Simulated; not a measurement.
# SiO2 (I-42d): settings compared, part 2 of 2

## 3. Relaxation of cell and atoms, RPBE

File input.yaml:

```yaml
crystal:
  lattice:
    - [-2.4772904627, 2.4772904627, 3.6556712422]
    - [2.4772904627, -2.4772904627, 3.6556712422]
    - [2.4772904627, 2.4772904627, -3.6556712422]
  atoms:
    - { symbol: Si, position: [0.75, 0.25, 0.5] }
    - { symbol: Si, position: [0.0, 0.0, 0.0] }
    - { symbol: O, position: [0.875, 0.02821387, 0.65321387] }
    - { symbol: O, position: [0.77821387, 0.125, 0.15321387] }
    - { symbol: O, position: [0.97178613, 0.625, 0.84678613] }
    - { symbol: O, position: [0.375, 0.22178613, 0.34678613] }
hamiltonian:
  xc: rpbe
  pseudopotentials: { kind: paw }
kpoints:
  mp_grid: { grid: [8, 8, 8] }
scf:
  occupations: { method: fermi_dirac, width: 0.05 }
output:
  forces: true
  stress: true
  eigenvalues: true
relax:
  f_tol: 0.01
  max_steps: 40
  cell: { stress_tol: 0.05 }
```

Potentials or basis: built-in PAW.

Run with:

```sh
$ dft run input.yaml --threads 2 --pin off --max-ram 5632MiB --backend cpu --events-out ev --progress --plain --runs-dir out
```

Wall time 65 s (2 threads of Arm Neoverse V1, shared host); peak memory 0.4 GiB.

The run converged. Its results:

```
Free energy                            : -3561.4989 eV
Relaxed volume                         : 15.93 Å³/atom
Relaxed cell                           : a = 5.162 Å, b = 5.162 Å, c = 5.162 Å, α = 121.11°, β = 121.11°, γ = 88.08°
Space group after relaxing (to 0.05 Å) : I-42d (No. 122)
Energy gained by relaxing              : 15.0 meV/atom
Ionic steps                            : 9
Pressure after relaxing                : 0.0 GPa
Band gap on the k mesh                 : 5.76 eV, direct
```

Step by step:
```csv
step,energy change (eV),largest force (eV/Å),volume (Å³)
1,0.0000,0.4195,89.74
2,-0.0552,0.2056,91.75
3,-0.0723,0.0020,93.96
4,-0.0720,0.0115,94.11
5,-0.0715,0.0031,94.37
6,-0.0887,0.0030,94.37
7,-0.0876,0.0049,95.24
8,-0.0868,0.0017,95.55
9,-0.0901,0.0018,95.55
```

Final structure:
```yaml
crystal:
  lattice:
    - [-2.53732, 2.53732, 3.71053]
    - [2.53732, -2.53732, 3.71053]
    - [2.53732, 2.53732, -3.71053]
  atoms:
    - { symbol: Si, position: [0.75000, 0.25000, 0.50000] }
    - { symbol: Si, position: [0.00000, 0.00000, 0.00000] }
    - { symbol: O, position: [0.87500, 0.03682, 0.66182] }
    - { symbol: O, position: [0.78682, 0.12500, 0.16182] }
    - { symbol: O, position: [0.96318, 0.62500, 0.83818] }
    - { symbol: O, position: [0.37500, 0.21318, 0.33818] }
```

Levels at points of the mesh, in eV from the valence-band top:
| k point | band 12 | band 13 | band 14 | band 15 | band 16 | band 17 | band 18 | band 19 | band 20 | band 21 |
| --- | --- | --- | --- | --- | --- | --- | --- | --- | --- | --- |
| (0.00, 0.00, 0.00) | -1.58 | -1.54 | -0.62 | 0.00 | 0.00 | 5.76 | 8.79 | 10.04 | 10.16 | 10.16 |
| (0.00, 0.00, -0.50) | -2.02 | -0.97 | -0.97 | -0.37 | -0.37 | 8.88 | 8.88 | 10.03 | 10.03 | 10.98 |
| (0.00, -0.50, 0.00) | -1.59 | -1.46 | -0.79 | -0.53 | -0.12 | 7.86 | 8.89 | 9.64 | 10.02 | 10.55 |
| (-0.50, -0.50, -0.50) | -2.03 | -1.40 | -1.40 | -0.35 | -0.35 | 8.75 | 8.75 | 10.31 | 10.31 | 11.18 |

Caveat: the plane-wave basis is chosen anew once the cell has moved, so the energies of steps on either side of that aren't comparable; the pressure holds a Pulay correction of +0.4 GPa for the finite cutoff; the PAW data sets come from PBE, with cores solved anew for the run's functional, which leaves a small shift of forces and pressure.

## 4. Relaxation of cell and atoms, revPBE

input.yaml: that of step 3 with these lines changed.

```diff
@@ -13,3 +13,3 @@
 hamiltonian:
-  xc: rpbe
+  xc: revpbe
   pseudopotentials: { kind: paw }
```

Run with:

```sh
$ dft run input.yaml --threads 2 --pin off --max-ram 5632MiB --backend cpu --events-out ev --progress --plain --runs-dir out
```

Run time: 70 s. Hardware: 2 threads of Arm Neoverse V1, shared host; peak memory 0.4 GiB.

Results (log left out):

```yaml
Free_energy: -3557.8032 eV
Relaxed_volume: 15.91 Å³/atom
Relaxed_cell: a = 5.159 Å, b = 5.159 Å, c = 5.159 Å, α = 121.08°, β = 121.08°, γ = 88.13°
Space_group_after_relaxing_to_0.05_Å: I-42d (No. 122)
Energy_gained_by_relaxing: 12.9 meV/atom
Ionic_steps: 10
Pressure_after_relaxing: 0.0 GPa
Band_gap_on_the_k_mesh: 5.82 eV, direct
```

The path:
```csv
step,energy change (eV),largest force (eV/Å),volume (Å³)
1,0.0000,0.3788,89.74
2,-0.0461,0.1827,91.60
3,-0.0599,0.0096,93.67
4,-0.0596,0.0174,93.81
5,-0.0590,0.0057,94.17
6,-0.0588,0.0024,94.26
7,-0.0762,0.0024,94.26
8,-0.0749,0.0016,95.13
9,-0.0741,0.0005,95.44
10,-0.0774,0.0006,95.44
```

Final structure:
```yaml
crystal:
  lattice:
    - [-2.53708, 2.53708, 3.70678]
    - [2.53708, -2.53708, 3.70678]
    - [2.53708, 2.53708, -3.70678]
  atoms:
    - { symbol: Si, position: [0.75000, 0.25000, 0.50000] }
    - { symbol: Si, position: [0.00000, 0.00000, 0.00000] }
    - { symbol: O, position: [0.87500, 0.03797, 0.66297] }
    - { symbol: O, position: [0.78797, 0.12500, 0.16297] }
    - { symbol: O, position: [0.96203, 0.62500, 0.83703] }
    - { symbol: O, position: [0.37500, 0.21203, 0.33703] }
```

Levels at points of the mesh, in eV from the valence-band top:
```tsv
k point	band 14	band 15	band 16	band 17	band 18	band 19
(0.00, 0.00, 0.00)	-0.61	0.00	0.00	5.82	8.79	10.11
(0.00, 0.00, -0.50)	-0.99	-0.37	-0.37	8.92	8.92	10.08
(0.00, -0.50, 0.00)	-0.80	-0.54	-0.12	7.88	8.99	9.68
(-0.50, -0.50, -0.50)	-1.40	-0.36	-0.36	8.80	8.80	10.35
```

Caveat: the plane-wave basis is chosen anew once the cell has moved, so the energies of steps on either side of that aren't comparable; the pressure holds a Pulay correction of +0.4 GPa for the finite cutoff; the PAW data sets come from PBE, with cores solved anew for the run's functional, which leaves a small shift of forces and pressure.

## 5. Relaxation of cell and atoms, BLYP

input.yaml: that of step 4 with these lines changed.

```diff
@@ -13,3 +13,3 @@
 hamiltonian:
-  xc: revpbe
+  xc: blyp
   pseudopotentials: { kind: paw }
```

Run with:

```sh
$ dft run input.yaml --threads 2 --pin off --max-ram 5632MiB --backend cpu --events-out ev --progress --plain --runs-dir out
```

Run time: 82 s. Hardware: 2 threads of Arm Neoverse V1, shared host; peak memory 0.41 GiB.

It converged, with:

```
Free energy                            : -3563.7336 eV
Relaxed volume                         : 16.11 Å³/atom
Relaxed cell                           : a = 5.175 Å, b = 5.175 Å, c = 5.175 Å, α = 120.88°, β = 120.88°, γ = 88.49°
Space group after relaxing (to 0.05 Å) : I-42d (No. 122)
Energy gained by relaxing              : 11.4 meV/atom
Ionic steps                            : 12
Pressure after relaxing                : 0.0 GPa
Band gap on the k mesh                 : 5.62 eV, direct
```

Step by step:
```
step  energy change (eV)  largest force (eV/Å)  volume (Å³)
   1              0.0000                0.2784        89.74
   2             -0.0324                0.1133        91.42
   3             -0.0406                0.0499        93.42
   4             -0.0408                0.0173        94.07
   5             -0.0391                0.0070        94.74
   6             -0.0387                0.0005        94.91
   7             -0.0387                0.0000        94.91
   8             -0.0656                0.0001        94.91
   9             -0.0629                0.0036        96.20
  10             -0.0682                0.0038        96.20
  11             -0.0667                0.0000        96.64
  12             -0.0683                0.0000        96.64
```

Final structure:
```cif
data_structure
_symmetry_space_group_name_H-M 'P 1'
_symmetry_Int_Tables_number 1
_cell_length_a 5.1746
_cell_length_b 5.1746
_cell_length_c 5.1746
_cell_angle_alpha 120.878
_cell_angle_beta 120.878
_cell_angle_gamma 88.486
_cell_volume 96.64
loop_
_atom_site_label
_atom_site_type_symbol
_atom_site_fract_x
_atom_site_fract_y
_atom_site_fract_z
_atom_site_occupancy
Si1 Si 0.75000 0.25000 0.50000 1
Si2 Si 0.00000 0.00000 0.00000 1
O1 O 0.87500 0.04688 0.67188 1
O2 O 0.79688 0.12500 0.17188 1
O3 O 0.95312 0.62500 0.82812 1
O4 O 0.37500 0.20312 0.32812 1
```

Levels at points of the mesh, in eV from the valence-band top:
```tsv
k point	band 13	band 14	band 15	band 16	band 17	band 18	band 19	band 20
(0.00, 0.00, 0.00)	-1.65	-0.50	0.00	0.00	5.62	8.78	9.76	9.91
(0.00, 0.00, -0.50)	-1.05	-1.05	-0.41	-0.41	8.71	8.71	10.05	10.05
(0.00, -0.50, 0.00)	-1.55	-0.83	-0.61	-0.10	7.77	8.62	9.38	10.03
(-0.50, -0.50, -0.50)	-1.39	-1.39	-0.41	-0.41	8.59	8.59	10.38	10.38
```

Caveat: the plane-wave basis is chosen anew once the cell has moved, so the energies of steps on either side of that aren't comparable; the pressure holds a Pulay correction of +0.6 GPa for the finite cutoff; the PAW data sets come from PBE, with cores solved anew for the run's functional, which leaves a small shift of forces and pressure. A k mesh can miss the band edges.

## 6. Relaxation of cell and atoms, r2SCAN

input.yaml: that of step 5 with these lines changed.

```diff
@@ -13,3 +13,3 @@
 hamiltonian:
-  xc: blyp
+  xc: r2scan
   pseudopotentials: { kind: paw }
```

Potentials or basis: built-in PAW.

Run with:

```sh
$ dft run input.yaml --threads 2 --pin off --max-ram 5632MiB --backend cpu --events-out ev --progress --plain --runs-dir out
```

It took 42 s on 2 threads of Arm Neoverse V1, shared host; peak memory 0.62 GiB.

It converged, with:

* Free energy: -3560.1585 eV
* Energy gained by relaxing: 0.0 meV/atom
* Ionic steps: 3
* Pressure after relaxing: 0.0 GPa
* Largest force after relaxing: 0.006 eV/Å
* Band gap on the k mesh: 6.55 eV, direct

Forces in eV/Å, atoms in the order of the input:
```
Si   0.000  0.000  0.000
Si   0.000  0.000  0.000
O   -0.006  0.000  0.000
O    0.000 -0.006  0.000
O    0.000  0.006  0.000
O    0.006  0.000  0.000
```

Final structure:
```xyz
6
Lattice="-2.4770 2.4770 3.6562 2.4770 -2.4770 3.6562 2.4770 2.4770 -3.6562" Properties=species:S:1:pos:R:3 pbc="T T T"
Si    0.0000    2.4770    1.8281
Si    0.0000    0.0000    0.0000
O    -0.4798    3.7156    0.9140
O    -1.2385    1.9973    2.7421
O     1.2385    2.9568    2.7421
O     0.4798    1.2385    0.9140
```

Levels at points of the mesh, in eV from the valence-band top:
```tsv
k point	band 14	band 15	band 16	band 17	band 18	band 19
(0.00, 0.00, 0.00)	-0.70	0.00	0.00	6.55	9.73	11.69
(0.00, 0.00, -0.50)	-0.99	-0.35	-0.35	9.85	9.85	11.24
(0.00, -0.50, 0.00)	-0.80	-0.50	-0.14	9.06	9.58	10.51
(-0.50, -0.50, -0.50)	-1.50	-0.32	-0.32	9.62	9.62	11.15
```

Caveat: the plane-wave basis is chosen anew once the cell has moved, so the energies of steps on either side of that aren't comparable; the PAW data sets come from PBE, with cores solved anew for the run's functional, which leaves a small shift of forces and pressure.

## 7. The runs side by side

| level | cutoff (eV) | gap on the mesh (eV) | pressure (GPa) | relaxed volume (Å³/atom) |
| --- | --- | --- | --- | --- |
| PBEsol | 420 | 5.82 | 0.0 | 15.17 |
| RPBE | 420 | 5.76 | 0.0 | 15.93 |
| revPBE | 420 | 5.82 | 0.0 | 15.91 |
| BLYP | 420 | 5.62 | 0.0 | 16.11 |
| r2SCAN | 500 | 6.55 | 0.0 | 14.96 |

Alike in all rows: task relaxation of cell and atoms; potentials or basis built-in PAW; no spin polarisation; cell relaxed; k mesh 8 × 8 × 8; smearing fermi-dirac 0.05 eV.

Caveats: the plane-wave basis is chosen anew once the cell has moved, so the energies of steps on either side of that aren't comparable; the PAW data sets come from PBE, with cores solved anew for the run's functional, which leaves a small shift of forces and pressure.

Absolute energies hang on the potentials; compare differences alone.
